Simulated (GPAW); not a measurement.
# ZrSeS (P3m1) in GPAW: single point with LDA

Aim: the single point of ZrSeS with LDA.

Everything below comes from runs of GPAW 26.7.0. Logs are shortened: lines on timing, memory, paths and dates and some standing lists are left out, and cuts for length are marked. The log counts tension as positive stress, the text compression.

## 1. The structure

The structure is trigonal, space group P3m1 (No. 156). The conventional cell has a = 3.750 Å, b = 3.750 Å, c = 6.235 Å, α = 90.00°, β = 90.00°, γ = 120.00°. Zr (site symmetry 3m) has 3 S at 2.57 Å and 3 Se at 2.70 Å as nearest neighbours. Se (site symmetry 3m) has 3 Zr at 2.70 Å as nearest neighbours. S (site symmetry 3m) has 3 Zr at 2.57 Å as nearest neighbours.

The cell comes from a database or a generator and needn't be the stable form of this composition.

## 2. Single point, LDA

File run.py:

```python
from ase import Atoms
from ase.dft.bandgap import bandgap
from ase.io import write
from ase.units import GPa
from gpaw import GPAW, PW

atoms = Atoms(['Zr', 'Se', 'S'],
              cell=[[3.7500238339, 0.0, 0.0],
                    [-1.8750119169, 3.2476159049, 0.0],
                    [0.0, 0.0, 6.2348208942]],
              scaled_positions=[[0.0, 0.0, 0.01250955],
                                [0.6666666667, 0.3333333333, 0.75337843],
                                [0.3333333333, 0.6666666667, 0.23411203]],
              pbc=True)

calc = GPAW(mode=PW(450),
            xc='LDA',
            kpts={'size': (7, 7, 4), 'gamma': True},
            occupations={'name': 'fermi-dirac', 'width': 0.05},
            nbands=24,
            maxiter=120,
            txt='gpaw.txt')
atoms.calc = calc
energy = atoms.get_potential_energy()
forces = atoms.get_forces()
stress = atoms.get_stress()
calc.write('gs.gpw')
write('result.traj', atoms)
print(f'Energy: {energy:.6f} eV')
print('Forces (eV/A):')
print(forces.round(4))
print('Stress (GPa):', (stress / GPa).round(3))
print('Fermi level:', round(calc.get_fermi_level(), 4), 'eV')
print(f'Gap: {bandgap(calc)[0]:.4f} eV, direct: {bandgap(calc, direct=True)[0]:.4f} eV')
```

Potentials or basis: the program's PAW data sets (release 1.2.1) made for this functional, pw.

Command:

```sh
$ OMP_NUM_THREADS=1 python run.py
```

gpaw.txt:

```text
__  _  _
 | _ |_)|_||  |
 |__||  | ||/\| - 26.7.0

Input parameters:
  mode=PW(ecut=450.00000000000006),
  kpts=MonkhorstPack(size=(7, 7, 4), gamma=True),
  maxiter=120,
  nbands=24,
  occupations=Occupations(name='fermi-dirac', width=0.05),
  xc=XC(name='LDA')

Diagonalizing LCAO Hamiltonian
Converting LCAO to pw mode

            Se

        S

       Zr

Atoms  # Å, Bohr magnetons
|   | symbol |         x |        y |        z |    initial magnetic moments |
|---|--------|-----------|----------|----------|-----------------------------|
| 0 |     Zr |  0.000000 | 0.000000 | 0.077995 | ( 0.0000,  0.0000,  0.0000) |
| 1 |     Se |  1.875012 | 1.082539 | 4.697180 | ( 0.0000,  0.0000,  0.0000) |
| 2 |      S | -0.000000 | 2.165077 | 1.459647 | ( 0.0000,  0.0000,  0.0000) |

Unit cell  # Å
| periodic |         x |        y |        z |  lengths |     angles |
|----------|-----------|----------|----------|----------|------------|
|      yes |  3.750024 | 0.000000 | 0.000000 | 3.750024 |  90.000000 |
|      yes | -1.875012 | 3.247616 | 0.000000 | 3.750024 |  90.000000 |
|      yes |  0.000000 | 0.000000 | 6.234821 | 6.234821 | 120.000000 |

Number of symmetries: 6
Symmetry operations  # r_c * U_cc + t_c -> r_c
|   | kind |            matrix            |
|---|------|------------------------------|
| 0 |  σ   |  1, 1, 0,  0,-1, 0,  0, 0, 1 |
| 1 |  E   |  1, 0, 0,  0, 1, 0,  0, 0, 1 |
| 2 |  C3  |  0, 1, 0, -1,-1, 0,  0, 0, 1 |
| 3 |  σ   |  0,-1, 0, -1, 0, 0,  0, 0, 1 |
| 4 |  σ   | -1, 0, 0,  1, 1, 0,  0, 0, 1 |
| 5 |  C3  | -1,-1, 0,  1, 0, 0,  0, 0, 1 |

BZ-sampling:
  Number of BZ points: 196
  Number of IBZ points: 28

  Monkhorst-Pack size: [7, 7, 4]
  Monkhorst-Pack shift: [0.0, 0.0, 0.125]

K-points  # in reciprocal-cell coordinates
|     |                                coordinates |     weight |
|-----|--------------------------------------------|------------|
|   0 | (  0.00000000,   0.00000000,   0.00000000) | 0.00510204 |
|   1 | (  0.00000000,   0.00000000,   0.25000000) | 0.01020408 |
|   2 | (  0.00000000,   0.00000000,   0.50000000) | 0.00510204 |
|   3 | (  0.14285714,   0.00000000,  -0.25000000) | 0.03061224 |
|   4 | (  0.14285714,   0.00000000,   0.00000000) | 0.03061224 |
|   5 | (  0.14285714,   0.00000000,   0.25000000) | 0.03061224 |
|   6 | (  0.14285714,   0.00000000,   0.50000000) | 0.03061224 |
|   7 | (  0.28571429,  -0.14285714,   0.00000000) | 0.03061224 |
|   8 | (  0.28571429,  -0.14285714,   0.25000000) | 0.06122449 |
|   9 | (  0.28571429,  -0.14285714,   0.50000000) | 0.03061224 |
| ... |                                            |            |
|  27 | (  0.42857143,   0.42857143,   0.50000000) | 0.03061224 |

Plane wave coefficients: 1677
Cutoff: 450.00000000000006 eV

Spin-components: 1 (collinear spins)
Bands:           24
Projectors:      16
Spin-degeneracy: 2
Datatype:        complex128

Parallelization:
  kpt:    1
  domain: 1
  band:   1

Density:
  Valence electrons: 24.0
  Components: 1
  Grid points: [20 20 32]
  Charge: 0.0  # |e|

Potential:
  Grid points: [20 20 32]

species:
  Zr:
    name:    Zirconium
    Z:       40.0
    valence: 12
    core:    28
    charge:  0.0  # [|e|]
    compensation charges:
      type: gauss
      rc: 0.40  # [Å]
      lmax: 2
    cutoffs:
      filter: 2.39  # [Å]
      core: 1.59  # [Å]
    projectors
    | kind |    occ | energy [eV] | rcut [Å] |
    |------|--------|-------------|----------|
    |   4s |  2.000 |     -54.491 |    1.323 |
    |   5s |  2.000 |      -4.587 |    1.323 |
    |   4p |  6.000 |     -32.510 |    1.334 |
    |   5p |  0.000 |      -1.548 |    1.334 |
    |   4d |  2.000 |      -3.736 |    1.244 |
    |    d |        |      23.475 |    1.244 |

    Using partial waves for Zr as LCAO basis

  Se:
    name:    Selenium
    Z:       34.0
    valence: 6
    core:    28
    charge:  0.0  # [|e|]
    compensation charges:
      type: gauss
      rc: 0.27  # [Å]
      lmax: 2
    cutoffs:
      filter: 1.77  # [Å]
      core: 2.67  # [Å]
    projectors
    | kind |    occ | energy [eV] | rcut [Å] |
    |------|--------|-------------|----------|
    |   4s |  2.000 |     -17.472 |    0.847 |
    |   4p |  4.000 |      -6.656 |    1.005 |
    |    s |        |       9.739 |    0.847 |
    |    p |        |      20.555 |    1.005 |
    |    d |        |       0.000 |    0.847 |

    Using partial waves for Se as LCAO basis

  S:
    name:    Sulfur
    Z:       16.0
    valence: 6
    core:    10
    charge:  0.0  # [|e|]
    compensation charges:
      type: gauss
      rc: 0.24  # [Å]
      lmax: 2
    cutoffs:
      filter: 1.77  # [Å]
      core: 1.66  # [Å]
    projectors
    | kind |    occ | energy [eV] | rcut [Å] |
    |------|--------|-------------|----------|
    |   3s |  2.000 |     -17.278 |    0.974 |
    |   3p |  4.000 |      -7.106 |    0.979 |
    |    s |        |       9.933 |    0.974 |
    |    p |        |      20.105 |    0.979 |
    |    d |        |       0.000 |    0.900 |

    Using partial waves for S as LCAO basis

Reference energy: -174628.320279  # eV

eigensolver:
  PPCG
  Converge bands: occupied
  niter=2

density mixing:
  MSR1-Mixer
  Pratt-step length: 0.05
  Maximum mixing coefficient: 0.75
  Old densities: 10
  SVD Regularization: 0.005
  Good broyden scale: 1.0
  Trust region scale: 1.0
  Backstep threshold: 4.0
  History deletion threshold: 6.0
  Fourier metric: weight=20.0, sigma=0.015

occupation numbers:
  Fermi-Dirac:
    width: 0.0500  # eV

poisson solver:
  ecut: 3600.0000000000005  # eV

xc functional:
  name: None

convergence criteria:
- Maximum [total energy] change in last 3 cyles: 0.0005 eV / valence electron
- Maximum integral of absolute [dens]ity change: 0.0001 electrons / valence electron
- Maximum integral of absolute [eigenst]ate change: 4e-08 eV^2 / valence electron
maximum number of iterations: 120

SCF iterations
|iter     | |      energy | eigst |  dens |
|---------|-|-------------|-------|-------|
|iter:   1| |  -21.960652 | +0.03 |       |
|iter:   2| |  -21.818899 | -1.72 | -1.07 |
|iter:   3| |  -21.346105 | -1.39 | -1.12 |
|iter:   4| |  -21.333636 | -2.48 | -1.60 |
|iter:   5| |  -21.327786 | -3.01 | -1.87 |
|iter:   6| |  -21.324307c| -3.78 | -2.08 |
|iter:   7| |  -21.324242c| -5.02 | -3.09 |
|iter:   8| |  -21.324234c| -6.00 | -3.41 |
|iter:   9| |  -21.324234c| -7.09 | -3.92 |
|iter:  10| |  -21.324234c| -7.61c| -4.71c|

Converged in 10 steps
Energy contributions relative to reference atoms: (reference = -174628.320279)

Energy contributions:
  Kinetic:          15.258056
  Coulomb:         -18.946069
  Zero:              0.270365
  External:          0.000000
  Xc:              -17.906542
  Entropy:          -0.000089
  Spinorbit:         0.000000
  ----------------------------
  Free energy:     -21.324279
  Extrapolated:    -21.324234

dipole moment: (-6.375479, -12.149980, -20.890321)  # |e|*Ang

Fermi level: 4.975
Eigenvalues  # (at kpt = [0.000, 0.000, 0.000])
| band index |      eig [eV] | occ [0-2] |
|------------|---------------|-----------|
|          0 |       -44.485 |     2.000 |
|        ... |               |           |
|          4 |        -8.230 |     2.000 |
|          5 |        -6.971 |     2.000 |
|          6 |         0.204 |     2.000 |
|          7 |         1.796 |     2.000 |
|          8 |         1.796 |     2.000 |
|          9 |         4.467 |     2.000 |
[... 8 lines left out ...]
|         18 |        10.080 |     0.000 |
|         19 |        13.831 |     0.000 |
|        ... |               |           |
|         23 |        17.806 |     0.000 |

Gap: 0.626 eV
Transition (v -> c):
  (s=0, k=0, n=11, [0.00, 0.00, 0.00]) -> (s=0, k=21, n=12, [0.43, 0.00, 0.50])
Direct/indirect transitions are different
Direct gap: 1.171 eV
Transition at: (s=0, k=0, n=11, [0.00, 0.00, 0.00])

Forces  # eV/Ang
|        x |        y |        z |
|----------|----------|----------|
| -0.00000 | -0.00000 |  0.08723 |  # Zr   0
|  0.00000 |  0.00000 |  0.28910 |  # Se   1
| -0.00000 |  0.00000 | -0.37574 |  # S    2

Stress tensor  # eV/Ang^3
|         x |         y |         z |
|-----------|-----------|-----------|
|  0.034804 | -0.000000 |  0.000000 |
| -0.000000 |  0.034804 | -0.000000 |
|  0.000000 | -0.000000 |  0.025139 |

# Writing to gs.gpw (mode='')
```

Run time: 9.6 s. Hardware: 1 thread of Intel Xeon 6975P-C (Granite Rapids), shared host; peak memory 0.17 GiB.

What came out:

```yaml
Free_energy: -21.3243 eV
Pressure: -5.1 GPa
Largest_force: 0.376 eV/Å
Band_gap_on_the_k_mesh: 0.63 eV, indirect (least direct gap 1.17 eV)
```

Forces in eV/Å, atoms in the order of the input:
```
Zr   0.000  0.000  0.087
Se   0.000  0.000  0.289
S    0.000  0.000 -0.376
```

Stress tensor (GPa, compression positive):
```
-5.58  0.00  0.00
 0.00 -5.58  0.00
 0.00  0.00 -4.03
```

Levels at points of the mesh, in eV from the valence-band top:
```csv
k point,band 8,band 9,band 10,band 11,band 12,band 13,band 14,band 15,band 16,band 17
"(0.00, 0.00, 0.00)",-2.89,-2.89,-0.22,0.00,0.00,1.17,1.17,1.86,4.59,4.59
"(0.00, 0.00, 0.50)",-2.86,-2.86,-1.86,-0.10,-0.10,1.15,1.15,2.18,4.88,4.88
```

Caveat: the cutoff is short for stress and forces, so pressures can be off by a GPa or more; an odd mesh through Γ misses points on the zone boundary, where band edges often lie.
